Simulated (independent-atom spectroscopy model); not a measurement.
## Ti₃Sb: ion backscattering

Material: Ti₃Sb, density 6.204 g/cm³ (from a cell in the Crystallography Open Database). Calculated for a thin film: kinematic factor at the mean atomic weight, Rutherford cross section in the laboratory frame with L'Ecuyer screening, area = atoms × cross section. Energy loss, isotope splitting and nuclear resonances are left out, resolution is ideal, and atoms about as light as the ion give no peak.

Conditions: 0.2 MeV ¹H ions, scattering angle 150°.

| energy (keV) | assignment | relative intensity | kinematic factor | cross section (b/sr) |
| --- | --- | --- | --- | --- |
| 184.9 | Ti | 57.6 | 0.9245 | 17.7 |
| 193.9 | Sb | 100.0 | 0.9696 | 92.3 |

Q: How do the shares of the listed intensity compare with the atomic fractions?

A: Sb: 63.4 % of the intensity, 25.0 % of the atoms; Ti: 36.6 % of the intensity, 75.0 % of the atoms. The Rutherford cross section grows roughly as Z².
